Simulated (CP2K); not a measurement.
# SnS (Herzenbergite) (P1) in CP2K: notebook

One crystal, SnS (Herzenbergite), is run at these levels: PBE; tasks: single point.

All numbers are computed with CP2K 2026.2; they aren't measurements. Logs are shortened: lines on timing, memory, paths and dates and some standing lists are left out, and cuts for length are marked.

### 1 The cell of the first run

The typed cell holds 4 atoms: a = 6.103 Å, b = 6.103 Å, c = 4.177 Å, α = 90.00°, β = 90.00°, γ = 140.27°.

### 2 Single point, PBE (atoms moved at random, drawn with an rms of 0.02 Å)

sns_scf.inp

```
&GLOBAL
  PROJECT sns_scf
  RUN_TYPE ENERGY_FORCE
  PRINT_LEVEL LOW
&END GLOBAL
&FORCE_EVAL
  METHOD QS
  STRESS_TENSOR ANALYTICAL
  &DFT
    BASIS_SET_FILE_NAME BASIS_MOLOPT_UZH
    POTENTIAL_FILE_NAME POTENTIAL_UZH
    &MGRID
      CUTOFF 450
      REL_CUTOFF 60
      NGRIDS 4
    &END MGRID
    &QS
      METHOD GPW
      EPS_DEFAULT 1.0E-9
    &END QS
    &KPOINTS
      SCHEME MONKHORST-PACK 7 7 7
      GAMMA_CENTERED T
      SYMMETRY T
      SYMMETRY_BACKEND SPGLIB
    &END KPOINTS
    &SCF
      SCF_GUESS ATOMIC
      EPS_SCF 1.0E-6
      MAX_SCF 100
      ADDED_MOS 14
      CHOLESKY OFF
      EPS_EIGVAL 1.0E-7
      &DIAGONALIZATION ON
        ALGORITHM STANDARD
      &END DIAGONALIZATION
      &MIXING ON
        METHOD BROYDEN_MIXING
        ALPHA 0.4
        BETA 1.5
        NBUFFER 8
      &END MIXING
      &SMEAR ON
        METHOD FERMI_DIRAC
        ELECTRONIC_TEMPERATURE [K] 580.226
      &END SMEAR
    &END SCF
    &XC
      &XC_FUNCTIONAL
        &GGA_X_PBE
        &END GGA_X_PBE
        &GGA_C_PBE
        &END GGA_C_PBE
      &END XC_FUNCTIONAL
    &END XC
    &PRINT
      &KPOINTS ON
      &END KPOINTS
      &MULLIKEN ON
      &END MULLIKEN
      &MO ON
        ENERGIES T
        OCCUPATION_NUMBERS T
        &EACH
          QS_SCF 0
        &END EACH
        ADD_LAST NUMERIC
      &END MO
      &E_DENSITY_CUBE ON
        STRIDE 1
      &END E_DENSITY_CUBE
      &V_HARTREE_CUBE ON
        STRIDE 1
      &END V_HARTREE_CUBE
      &ELF_CUBE ON
        STRIDE 1
      &END ELF_CUBE
    &END PRINT
  &END DFT
  &SUBSYS
    &CELL
      A 6.1032021104 0.0000000000 0.0000000000
      B -4.6936220499 3.9011521443 0.0000000000
      C 0.0000000000 0.0000000000 4.1770000000
      PERIODIC XYZ
    &END CELL
    &COORD
      SCALED
      Sn  0.1205880000 0.8780640000 0.7479650000
      Sn  0.8813730000 0.1223300000 0.2505100000
      S   0.3517470000 0.6541510000 0.7492280000
      S   0.6561730000 0.3538080000 0.2477190000
    &END COORD
    &KIND Sn
      BASIS_SET TZVP-MOLOPT-PBE-GTH-q4
      POTENTIAL GTH-PBE-q4
    &END KIND
    &KIND S
      BASIS_SET TZVP-MOLOPT-PBE-GTH-q6
      POTENTIAL GTH-PBE-q6
    &END KIND
    &PRINT
      &ATOMIC_COORDINATES ON
      &END ATOMIC_COORDINATES
      &CELL ON
      &END CELL
    &END PRINT
  &END SUBSYS
  &PRINT
    &FORCES ON
    &END FORCES
    &STRESS_TENSOR ON
    &END STRESS_TENSOR
  &END PRINT
&END FORCE_EVAL
```

Potentials or basis: POTENTIAL_UZH Sn GTH-PBE-q4, S GTH-PBE-q6; TZVP-MOLOPT-PBE-GTH basis.

On the command line:

```bash
> OMP_NUM_THREADS=1 cp2k.psmp -i sns_scf.inp -o sns_scf.out
```

sns_scf.out:

```text

 CP2K| version string:                                       CP2K version 2026.2
 CP2K| Input file name                                               sns_scf.inp

 GLOBAL| Force Environment number                                              1
 GLOBAL| Basis set file name                                    BASIS_MOLOPT_UZH
 GLOBAL| Potential file name                                       POTENTIAL_UZH
 GLOBAL| MM Potential file name                                     MM_POTENTIAL
 GLOBAL| Coordinate file name                                      __STD_INPUT__
 GLOBAL| Method name                                                        CP2K
 GLOBAL| Project name                                                    sns_scf
 GLOBAL| Run type                                                   ENERGY_FORCE
 GLOBAL| FFT library                                                       FFTW3
[... 8 lines left out ...]
 GLOBAL| CPU model name                                                  UNKNOWN

 CELL| Volume [angstrom^3]:                                            99.452365
 CELL| Vector a [angstrom]:       6.103     0.000     0.000   |a| =     6.103202
 CELL| Vector b [angstrom]:      -4.694     3.901     0.000   |b| =     6.103202
 CELL| Vector c [angstrom]:       0.000     0.000     4.177   |c| =     4.177000
 CELL| Angle (b,c), alpha [degree]:                                    90.000000
 CELL| Angle (a,c), beta  [degree]:                                    90.000000
 CELL| Angle (a,b), gamma [degree]:                                   140.267987
 CELL| Numerically orthorhombic:                                              NO
 CELL| Periodicity                                                           XYZ

 CELL_REF| Volume [angstrom^3]:                                        99.452365
 CELL_REF| Vector a [angstrom     6.103     0.000     0.000   |a| =     6.103202
 CELL_REF| Vector b [angstrom    -4.694     3.901     0.000   |b| =     6.103202
 CELL_REF| Vector c [angstrom     0.000     0.000     4.177   |c| =     4.177000
 CELL_REF| Angle (b,c), alpha [degree]:                                90.000000
 CELL_REF| Angle (a,c), beta  [degree]:                                90.000000
 CELL_REF| Angle (a,b), gamma [degree]:                               140.267987
 CELL_REF| Numerically orthorhombic:                                          NO
 CELL_REF| Periodicity                                                       XYZ
[... 10 lines left out ...]

  Total number of            - Atomic kinds:                                   2
                             - Atoms:                                          4
                             - Shell sets:                                     4
                             - Shells:                                        28
                             - Primitive Cartesian functions:                 16
                             - Cartesian basis functions:                     72
                             - Spherical basis functions:                     68

  Maximum angular momentum of- Orbital basis functions:                        2
                             - Local part of the GTH pseudopotential:          0
                             - Non-local part of the GTH pseudopotential:      4

 MODULE QUICKSTEP: ATOMIC COORDINATES IN ANGSTROM

   Atom Kind Element         X             Y             Z       Z(eff)     Mass
      1    1 Sn   50     -3.385328      3.425461      3.124250   4.0000 118.7100
      2    1 Sn   50      4.805027      0.477228      1.046380   4.0000 118.7100
      3    2 S    16     -0.923555      2.551943      3.129525   6.0000  32.0650
      4    2 S    16      2.344115      1.380259      1.034722   6.0000  32.0650

 SCF PARAMETERS         Density guess:                                    ATOMIC
                        --------------------------------------------------------
                        max_scf:                                             100
                        max_scf_history:                                       0
                        max_diis:                                              4
[... 5 lines left out ...]
                        --------------------------------------------------------
                        level_shift [a.u.]:                             0.000000
                        added MOs                                        14    0
                        --------------------------------------------------------
                        Mixing method:                            BROYDEN_MIXING
                                                charge density mixing in g-space
                        --------------------------------------------------------
[... 9 lines left out ...]
 *******************************************************************************
 BRILLOUIN| K-point scheme                                        Monkhorst-Pack
 BRILLOUIN| K-Point grid                                             7    7    7
 BRILLOUIN| Gamma-centered k-point mesh                                     ON
 BRILLOUIN| K-point symmetry accuracy                               0.100000E-05
 BRILLOUIN| K-Point point group symmetrization                                ON
 BRILLOUIN| Symmetry backend                                             SPGLIB
 BRILLOUIN| Symmetry reduction method                                    SPGLIB
 BRILLOUIN| Wavefunction type                                            COMPLEX
 BRILLOUIN| List of Kpoints [2 Pi/Bohr]                                      172
 BRILLOUIN| Number           Weight            X              Y              Z
 BRILLOUIN|     1           0.00583       -0.42857       -0.42857       -0.42857
 BRILLOUIN|     2           0.00583       -0.42857       -0.42857       -0.28571
 BRILLOUIN|     3           0.00583       -0.42857       -0.42857       -0.14286
 BRILLOUIN|     4           0.00583       -0.42857       -0.42857        0.00000
 BRILLOUIN|     5           0.00583       -0.42857       -0.42857        0.14286
 BRILLOUIN|     6           0.00583       -0.42857       -0.42857        0.28571
[... 32 lines left out ...]
 BRILLOUIN|    39           0.00583       -0.42857        0.28571        0.00000
 BRILLOUIN|    40           0.00583       -0.42857        0.28571        0.14286
 [... further k-points ...]
 *******************************************************************************

 Extrapolation method: initial_guess

 Number of electrons:                                                         20
 Number of occupied orbitals:                                                 10
 Number of molecular orbitals:                                                24

 Number of orbital functions:                                                 68
 Number of independent orbital functions:                                     68

 SCF WAVEFUNCTION OPTIMIZATION

  Step     Update method      Time    Convergence         Total energy    Change
  ------------------------------------------------------------------------------
     1 NoMix/Diag. 0.40E+00    1.7     0.49867815       -27.5181259528 -2.75E+01
     2 Broy./Diag. 0.40E+00    1.6     0.05075353       -26.8357822220  6.82E-01
     3 Broy./Diag. 0.40E+00    1.6     0.10830552       -27.2191654274 -3.83E-01
     4 Broy./Diag. 0.40E+00    1.6     0.01181477       -27.5973804283 -3.78E-01
     5 Broy./Diag. 0.40E+00    1.6     0.00969258       -27.4834779975  1.14E-01
     6 Broy./Diag. 0.40E+00    1.6     0.00138371       -27.4821655818  1.31E-03
     7 Broy./Diag. 0.40E+00    1.6     0.00119653       -27.4668217663  1.53E-02
     8 Broy./Diag. 0.40E+00    1.6     0.00037974       -27.4682101134 -1.39E-03
     9 Broy./Diag. 0.40E+00    1.6     0.00013326       -27.4680865807  1.24E-04
    10 Broy./Diag. 0.40E+00    1.6     0.00005409       -27.4684418688 -3.55E-04
    11 Broy./Diag. 0.40E+00    1.6     0.00001056       -27.4683308008  1.11E-04
    12 Broy./Diag. 0.40E+00    1.6     0.00001987       -27.4683322171 -1.42E-06
    13 Broy./Diag. 0.40E+00    1.6     0.00000977       -27.4683468718 -1.47E-05
    14 Broy./Diag. 0.40E+00    1.6     0.00000274       -27.4683599827 -1.31E-05
    15 Broy./Diag. 0.40E+00    1.6     0.00000061       -27.4683568472  3.14E-06

  *** SCF run converged in    15 steps ***

  Electronic density on regular grids:        -19.9999999996        0.0000000004
  Core density on regular grids:               19.9999999515       -0.0000000485
  Total charge density on r-space grids:       -0.0000000481
  Total charge density g-space grids:          -0.0000000481

  Overlap energy of the core charge distribution:               0.00000000018600
  Self energy of the core charge distribution:                -63.26658666187415
  Core Hamiltonian energy:                                     13.75127741820603
  Hartree energy:                                              28.57213043295220
  Exchange-correlation energy:                                 -6.52517786709928
  Electronic entropic energy:                                  -0.00000016955953
  Fermi energy:                                                 0.17121403236203

  Total energy:                                               -27.46835684718837
  Total energy (extrapolated to T->0):                        -27.46835676240860

 MO| EIGENVALUES AND OCCUPATION NUMBERS FOR K POINT 1
 MO|
 MO|  Index      Eigenvalue [a.u.]        Eigenvalue [eV]             Occupation
 MO|      1              -0.300444              -8.175503               2.000000
 MO|      2              -0.290596              -7.907519               2.000000
 MO|      3              -0.122724              -3.339502               2.000000
 MO|      4              -0.105111              -2.860224               2.000000
 MO|      5               0.028784               0.783250               2.000000
 MO|      6               0.056237               1.530293               2.000000
[... 16 lines left out ...]
 MO|     23               0.670940              18.257204               0.000000
 MO|     24               0.682559              18.573369               0.000000
 MO| Sum:                                                              20.000002
 MO| E(Fermi):            0.171214 a.u.          4.658971 eV
[... 367 lines left out ...]
 MO|      4              -0.089404              -2.432816               2.000000
 MO|      5              -0.010531              -0.286576               2.000000
 MO|      6               0.013190               0.358920               2.000000
[... 16 lines left out ...]
 MO|     23               0.677756              18.442678               0.000000
 MO|     24               0.695155              18.916126               0.000000
 MO| Sum:                                                              20.000000
 MO| E(Fermi):            0.171214 a.u.          4.658971 eV

 [... the levels of further k-points ...]

 The electron density is written in Cube    file format to the file:

 sns_scf-ELECTRON_DENSITY-1_0.cube

 !-----------------------------------------------------------------------------!
                     Mulliken Population Analysis

 #  Atom  Element  Kind  Atomic population                           Net charge
       1     Sn       1          3.338675                              0.661325
       2     Sn       1          3.337428                              0.662572
       3     S        2          6.661788                             -0.661788
       4     S        2          6.662109                             -0.662109
 # Total charge                             20.000000                 -0.000000

 !-----------------------------------------------------------------------------!

               ----- ELF is computed on the real space grid -----

 ELF is written in Cube    file format to the file:

 sns_scf-ELF_S1-1_0.cube

 ENERGY| Total FORCE_EVAL ( QS ) energy [hartree]            -27.468355355439122

 FORCES| Atomic forces [hartree/bohr]
 FORCES|   Atom     x               y               z               |f|
 FORCES|      1  4.04014216E-03 -1.61654376E-03  1.26282849E-04   4.35337912E-03
 FORCES|      2 -4.77394058E-03  1.70912107E-03 -2.92446927E-05   5.07074539E-03
 FORCES|      3  2.25789437E-03 -4.92653761E-04 -2.51560328E-04   2.32466714E-03
 FORCES|      4 -1.52420219E-03  4.00153205E-04  1.54560685E-04   1.58341527E-03
 FORCES| Sum    -1.06236254E-07  7.67562557E-08  3.85137942E-08
 FORCES| Total atomic force                                       1.36605185E-07

 STRESS| Analytical stress tensor [bar]
 STRESS|                        x                   y                   z
 STRESS|      x        1.10488985431E+04  -7.21949097849E+03  -2.00169927732E+02
 STRESS|      y       -7.21949097849E+03  -6.74623211567E+03   6.48749253819E+01
 STRESS|      z       -2.00169927732E+02   6.48749253819E+01  -7.81357940210E+03
 STRESS| 1/3 Trace                                            -1.17030432488E+03
 STRESS| Determinant                                           9.90075247354E+11

 STRESS| Eigenvectors and eigenvalues of the analytical stress tensor [bar]
 STRESS|                        1                   2                   3
 STRESS| Eigenvalues  -9.30677438926E+03  -7.81562213559E+03   1.36114835502E+04
 STRESS|      x           0.334297612584      0.007959618168      0.942433950311
 STRESS|      y           0.942459628725     -0.006926305976     -0.334248222896
 STRESS|      z           0.003867097675      0.999944333833     -0.009817066336
```

Wall time 29 s (1 thread of Arm Neoverse V2, shared host); peak memory 0.43 GiB.

Results:

- Free energy: -747.4520 eV
- Pressure: -0.1 GPa
- Largest force: 0.261 eV/Å
- Band gap on the k mesh: 0.87 eV, indirect (least direct gap 0.98 eV)
- Mulliken charges: Sn +0.66; S -0.66 e

Forces in eV/Å, atoms in the order of the input:
```
Sn   0.208 -0.083  0.006
Sn  -0.245  0.088 -0.002
S    0.116 -0.025 -0.013
S   -0.078  0.021  0.008
```

Levels at points of the mesh, in eV from the valence-band top:
```
           k point  band 7  band 8  band 9  band 10  band 11  band 12  band 13  band 14
(0.00, 0.00, 0.00)   -3.06   -2.16   -1.69    -0.51     4.02     4.28     4.55     4.63
```

Caveat: Mulliken charges move with the basis; spin-orbit coupling is left out, which moves the levels of the heavy elements; an odd mesh through Γ misses points on the zone boundary, where band edges often lie; the cell was measured hot, at 905 K; the basis of atomic orbitals isn't converged, which shifts pressures, moduli and gaps.

### 3 Single point, PBE (atoms moved at random, drawn with an rms of 0.02 Å)

sns_scf.inp, as its differences from that of step 2:

```diff
@@ -12,3 +12,3 @@
     &MGRID
-      CUTOFF 450
+      CUTOFF 500
       REL_CUTOFF 60
@@ -17,3 +17,3 @@
     &QS
-      METHOD GPW
+      METHOD GAPW
       EPS_DEFAULT 1.0E-9
@@ -69,10 +69,7 @@
       &E_DENSITY_CUBE ON
-        STRIDE 1
+        STRIDE 2
       &END E_DENSITY_CUBE
       &V_HARTREE_CUBE ON
-        STRIDE 1
+        STRIDE 2
       &END V_HARTREE_CUBE
-      &ELF_CUBE ON
-        STRIDE 1
-      &END ELF_CUBE
     &END PRINT
@@ -96,2 +93,4 @@
       POTENTIAL GTH-PBE-q4
+      LEBEDEV_GRID 110
+      RADIAL_GRID 80
     &END KIND
@@ -100,2 +99,4 @@
       POTENTIAL GTH-PBE-q6
+      LEBEDEV_GRID 110
+      RADIAL_GRID 80
     &END KIND
```

Potentials or basis: POTENTIAL_UZH Sn GTH-PBE-q4, S GTH-PBE-q6; TZVP-MOLOPT-PBE-GTH basis.

On the command line:

```bash
> OMP_NUM_THREADS=1 cp2k.psmp -i sns_scf.inp -o sns_scf.out
```

Run time: 30 s. Hardware: 1 thread of Arm Neoverse V2, shared host; peak memory 0.54 GiB.

Results (log left out):

| Quantity | Value |
| --- | --- |
| Free energy | -747.4520 eV |
| Pressure | -0.1 GPa |
| Largest force | 0.261 eV/Å |
| Band gap on the k mesh | 0.87 eV, indirect (least direct gap 0.98 eV) |
| Mulliken charges | Sn +0.66; S -0.66 e |

Forces in eV/Å, atoms in the order of the input:
```
Sn   0.208 -0.083  0.006
Sn  -0.245  0.088 -0.002
S    0.116 -0.025 -0.013
S   -0.078  0.021  0.008
```

Stress tensor (GPa, compression positive):
```
 1.10 -0.72 -0.02
-0.72 -0.67  0.01
-0.02  0.01 -0.78
```

Levels at points of the mesh, in eV from the valence-band top:
```csv
k point,band 7,band 8,band 9,band 10,band 11,band 12,band 13,band 14
"(0.00, 0.00, 0.00)",-3.06,-2.16,-1.69,-0.51,4.02,4.28,4.55,4.63
```

Caveat: Mulliken charges move with the basis; spin-orbit coupling is left out, which moves the levels of the heavy elements; an odd mesh through Γ misses points on the zone boundary, where band edges often lie; the cell was measured hot, at 905 K; the basis of atomic orbitals isn't converged, which shifts pressures, moduli and gaps.

[end of part 1 of 2]
